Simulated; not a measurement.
# Point defect: Br on a Te site in Te$_{2}$Mo

The calculation used DFT PBE, scalar-relativistic, plane waves, PAW. Settings: 420 eV cutoff, 2×2×2 k-mesh, shifted by half a step, Gaussian smearing of 0.01 eV, collinear spin in charge 0 alone.

Host crystal, relaxed:

```
CELL_PARAMETERS angstrom
3.55666 0.00000 0.00000
-1.77833 3.08016 0.00000
0.00000 0.00000 15.33161
ATOMIC_POSITIONS crystal
Te 0.33333 0.66667 0.63207
Te 0.66667 0.33333 0.13207
Te 0.66667 0.33333 0.36793
Te 0.33333 0.66667 0.86793
Mo 0.33333 0.66667 0.25000
Mo 0.66667 0.33333 0.75000
```

Supercell of 66 atoms, rows in host cell vectors: -2 1 0; -3 -4 0; 0 0 1. Atoms relax at the host's cell from a start displaced at random by 0.06 Å near the defect, so other minima may exist. The cell is small, so energies carry finite-size errors of tenths of an eV. The host's Kohn–Sham gap is 0.97 eV. Atoms are taken from and returned to the elements' standard states. Charged cells are corrected for image charges with the computed static dielectric tensor (mean 15.4) and aligned with the host's potential at far atoms (alignment terms reach 0.01 eV; the program doubts the alignment in some charges, where it is up to 0.01 eV). No band-filling term is added, and the Fermi level counts from the host's valence band top.

Spin-orbit coupling is left out, which matters for the bands and energies of heavy elements.

Defect: Br on a Te site set at (0.333, 0.667, 0.632) of the host cell. Before relaxation its nearest neighbours are 3 Mo at 2.74 Å.

| charge | E_f at the valence band top (eV) | over the neutral state (eV) | moment (μB) | largest move (Å) | atoms near the site |
| --- | --- | --- | --- | --- | --- |
| +1 | 0.03 | -0.76 | 0.00 | 0.15 | 3 Mo at 2.61 Å |
| 0 | 0.80 | 0.00 | 0.99 | 0.16 | 3 Mo at 2.62 Å |

Among the charges computed the stable one is +1 at the valence band top, changing to 0 at 0.76 eV. In charge 0 the cell has partly filled bands: a level of the defect may be part filled, the carrier may sit in the host's bands, or levels may cross between the k points, so transitions that involve it are doubtful.

Cost: 3 runs of about 4.9 core-hours in all, on Intel Xeon 6975P-C (Granite Rapids) (shared hosts).